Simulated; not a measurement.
BaZnPF as a host for Li

These are results of DFT r2SCAN, scalar-relativistic, plane waves, PAW, not measurements.

Plane waves to 500 eV, a k mesh through Γ of 6×6×4 on the computed 8-atom cell and Gaussian smearing (0.02 eV); no spin polarisation for the host; each changed cell takes a mesh and smearing chosen by its own gap and starts from the host's moments or customary ones, or runs without spin. Cells and atoms are relaxed to the nearest stationary point that keeps the symmetry of their start (forces under 0.02 to 0.04 eV/Å, stress under 0.1 to 0.2 GPa); energies are at zero smearing, without zero-point or thermal terms.

Relaxed host (gap on the mesh 0.72 eV):

```xyz
8
Lattice="4.1419 0.0000 0.0000 0.0000 4.1419 0.0000 0.0000 0.0000 9.4942" Properties=species:S:1:pos:R:3 pbc="T T T"
Ba    2.0710    0.0000    3.1444
Ba    0.0000    2.0710    6.3498
Zn    2.0710    2.0710    0.0000
Zn    0.0000    0.0000    0.0000
P     0.0000    2.0710    1.3946
P     2.0710    0.0000    8.0996
F     2.0710    2.0710    4.7471
F     0.0000    0.0000    4.7471
```

Cases: (1) 2 Li in a 1×1×1 repeat of the cell, at (0.500 0.000 0.639), (0.000 0.500 0.361) in fractions of that repeat, 2.03 Å from the nearest atom of the relaxed host.

Problem. Give the energy per Li taken from Li metal (negative: uptake is favourable), the mean voltage, the swelling and the final surroundings.

Solution.
| case | formula | energy per Li (eV) | mean voltage (V) | ΔV (%) | principal strains (%) | nearest host atoms of the first Li | gap (eV) |
| --- | --- | --- | --- | --- | --- | --- | --- |
| 1 | BaLiZnPF | 1.13 | -1.13 | +10.6 | +6.8 +6.8 -3.1 | 5 (FP) from 2.36 Å | 0 |

Each ion keeps what symmetry its start has, so a lower place off a symmetric site can be missed, above all for H.

Voltages count 1 electron per Li and hold for the ions inside the host, not for its break-up into other phases.

Relaxed structure of case 1:

```yaml
crystal:
  lattice:
    - [4.42545, 0.00000, 0.00000]
    - [0.00000, 4.42545, 0.00000]
    - [0.00000, 0.00000, 9.20170]
  atoms:
    - { symbol: Ba, position: [0.50000, 0.00000, 0.24951] }
    - { symbol: Ba, position: [0.00000, 0.50000, 0.75049] }
    - { symbol: Zn, position: [0.50000, 0.50000, 0.00000] }
    - { symbol: Zn, position: [0.00000, 0.00000, 0.00000] }
    - { symbol: P, position: [0.00000, 0.50000, 0.13152] }
    - { symbol: P, position: [0.50000, 0.00000, 0.86848] }
    - { symbol: F, position: [0.50000, 0.50000, 0.50000] }
    - { symbol: F, position: [0.00000, 0.00000, 0.50000] }
    - { symbol: Li, position: [0.50000, 0.00000, 0.58809] }
    - { symbol: Li, position: [0.00000, 0.50000, 0.41191] }
```

Spin-orbit coupling is left out. Spin polarisation was left out, and a magnetic state may lie lower.

Cost: 2 runs of about 8.2 core-minutes in all, on Arm Neoverse V2 (shared hosts).